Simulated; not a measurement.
Runs of the program on GdPd3. It takes space group Pm-3m (No. 221, cubic). Conventional cell: a = 4.080 Å, b = 4.080 Å, c = 4.080 Å, α = 90.00°, β = 90.00°, γ = 90.00°. Gd (site symmetry m-3m) is surrounded by 12 Pd at 2.88 Å. Pd (site symmetry 4/mmm) has 4 Gd at 2.88 Å and 8 Pd at 2.88 Å as nearest neighbours.

```csv
task,level,cell,k mesh,cutoff (eV),pressure (GPa),moment (μB),relaxed volume (Å³/atom)
relaxation of cell and atoms,r2SCAN+rVV10,relaxed,7 × 7 × 7,500,0.0,(b),(a)
relaxation of cell and atoms,PBEsol,relaxed,7 × 7 × 7,420,0.0,7.05,16.88
relaxation of cell and atoms,r2SCAN,relaxed,7 × 7 × 7,500,0.0,7.07,17.40
phonons,PBEsol,as given,6 × 6 × 6,420,-,7.18,-
```

Alike in all rows: potentials or basis built-in PAW; spin collinear, ferromagnetic start; smearing fermi-dirac 0.05 eV.

Problem. Estimate the missing entries.

Solution. (a) 17.13; (b) 7.06.

Caveats: without U or exact exchange the f levels are misplaced, which can close gaps and shift moments and volumes; the PAW data sets come from PBE, with cores solved anew for the run's functional, which leaves a small shift of forces and pressure; the plane-wave basis is chosen anew once the cell has moved, so the energies of steps on either side of that aren't comparable (some runs); the magnetic or orbital state may not be the lowest (some runs).

Not every run made on this cell is shown here.

Cost: 4 timed runs behind this took 19 s to 4.4 min of wall time each, on 2 threads of AMD EPYC (Zen 3) or Arm Neoverse V1. For example: PBEsol cell relaxation (4 atoms), 19 s; r2SCAN cell relaxation (4 atoms), 62 s; PBEsol phonon run, 4.4 min. This isn't a like-for-like benchmark. The hosts were shared, and the program was a development build.
